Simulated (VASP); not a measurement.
Write the native input for VASP 6.6.1 that does the following.

| Quantity | Value |
| --- | --- |
| Task | relaxation of cell and atoms |
| Functional | PBE |
| Potentials or basis | VASP PAW PBE potentials, release 54 (Sb, Mg) |
| Cutoff | 600 eV |
| k mesh | 7 × 7 × 4 |
| Occupations | fermi-dirac, width 0.05 eV |
| Spin | no spin polarisation |
| Further INCAR settings | ALGO = Normal; EDIFF = 1e-06; IBRION = 2; EDIFFG = -0.02; NSW = 40; ISIF = 3 |

The structure of Mg3Sb2 lies in POSCAR:

```
Mg3Sb2
1.0
    4.5820000000      0.0000000000      0.0000000000
   -2.2910000000      3.9681284001      0.0000000000
    0.0000000000      0.0000000000      7.2440000000
Sb Mg
2 3
Direct
    0.6666666667      0.3333333333      0.7650000000
    0.3333333333      0.6666666667      0.2350000000
    0.0000000000      0.0000000000      0.0000000000
    0.6666666667      0.3333333333      0.3700000000
    0.3333333333      0.6666666667      0.6300000000
```

The input as run:

INCAR

```
PREC     = Accurate       # precision mode
ENCUT    = 600            # plane-wave cutoff, eV
EDIFF    = 1E-6           # SCF threshold, eV
ISMEAR   = -1             # smearing method
SIGMA    = 0.05           # smearing width, eV
LREAL    = False          # projectors in reciprocal space
LASPH    = True           # aspherical terms in the spheres
NELM     = 100            # most SCF steps
ALGO     = Normal         # electronic algorithm
ISIF     = 3              # what is computed and relaxed
LWAVE    = False          # write WAVECAR
LCHARG   = False          # write CHGCAR
GGA      = PE             # functional
IBRION   = 2              # ionic algorithm
NSW      = 40             # ionic steps
EDIFFG   = -0.02          # ionic threshold
```

KPOINTS

```
Automatic mesh
0
Gamma
  7 7 4
```

Potentials or basis: VASP PAW PBE potentials, release 54 (Sb, Mg).

Launch:

```sh
$ cat potpaw_PBE.54/Sb/POTCAR potpaw_PBE.54/Mg/POTCAR > POTCAR
$ mpirun -np 1 vasp_std > vasp.out
```

Results of the run:

```json
{
 "Relaxed volume": "26.63 Å³/atom",
 "Relaxed cell": "a = 4.595 Å, b = 4.595 Å, c = 7.281 Å, α = 90.00°, β = 90.00°, γ = 120.00°",
 "Space group after relaxing (to 0.05 Å)": "P-3m1 (No. 164)",
 "Energy gained by relaxing": "7.9 meV/atom",
 "Ionic steps": "6",
 "Pressure after relaxing": "0.0 GPa",
 "Largest force after relaxing": "0.009 eV/Å",
 "Band gap on the k mesh": "0.20 eV, indirect (least direct gap 1.01 eV)"
}
```

Caveat: spin-orbit coupling is left out, which moves the levels of the heavy elements; an odd mesh through Γ misses points on the zone boundary, where band edges often lie.

Wall time 120 s on 1 thread of Intel(R) Xeon(R) 6975P-C (Granite Rapids), on a shared host, peak memory 0.35 GiB.
